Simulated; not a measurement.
How settings move the elastic constants of ZrS

All numbers below come from DFT PBEsol, scalar-relativistic, plane waves, PAW. Cutoff 420 eV, 14×14×14 k-points (Γ-centred), Fermi-Dirac smearing of 0.15 eV. No spin polarisation.

Equilibrium structure at this level:
```
Zr S
1.0
     0.00000    2.58459    2.58459
     2.58459    0.00000    2.58459
     2.58459    2.58459    0.00000
Zr S
1 1
Direct
  0.00000 0.00000 0.00000
  0.50000 0.50000 0.50000
```

In a metal, frequencies and elastic constants depend on the k mesh and the smearing, soft modes and shear constants most. A semilocal functional can close a gap that the real compound has.

At these settings the run gives the elastic coefficients (GPa; two-point stencil, strain 0.002 and ions relaxed unless stated):
```csv
setting,C11,C12,C44
reference run,347.8,46.1,25.5
```

Question: One thing at a time is changed: cutoff 800 eV; cutoff 150 eV; SCF threshold 0.0001 eV; occupations fermi-dirac, width 0.5 eV; Berry-phase polarisation added; k mesh 3×3×3; at most 4 SCF iterations; strain amplitude 0.02; strain amplitude 0.0002; XC grid level 3. Some runs at doubtful settings were capped at 50 to 100 SCF iterations. What does each run give?

Answer:
```
                              setting C11   C12   C44
                        cutoff 800 eV          347.7  46.1  25.6
                        cutoff 150 eV          504.5  90.6  55.2
              SCF threshold 0.0001 eV          347.2  46.3  22.4
occupations fermi-dirac, width 0.5 eV          339.9  45.5  19.5
       Berry-phase polarisation added input refused     –     –
                         k mesh 3×3×3          395.2  33.2  35.6
             at most 4 SCF iterations not converged     –     –
                strain amplitude 0.02          350.9  46.0  25.6
              strain amplitude 0.0002          347.8  46.1  25.5
                      XC grid level 3          347.8  46.1  25.5
```
The reference run stands for the crystal at ordinary settings. Unsound on purpose: cutoff 150 eV; at most 4 SCF iterations. No effect at these digits: strain amplitude 0.0002; XC grid level 3.

Cost: 11 runs of about 4 core-minutes in all, on AMD EPYC 7R13 Processor (Zen 3) (shared hosts).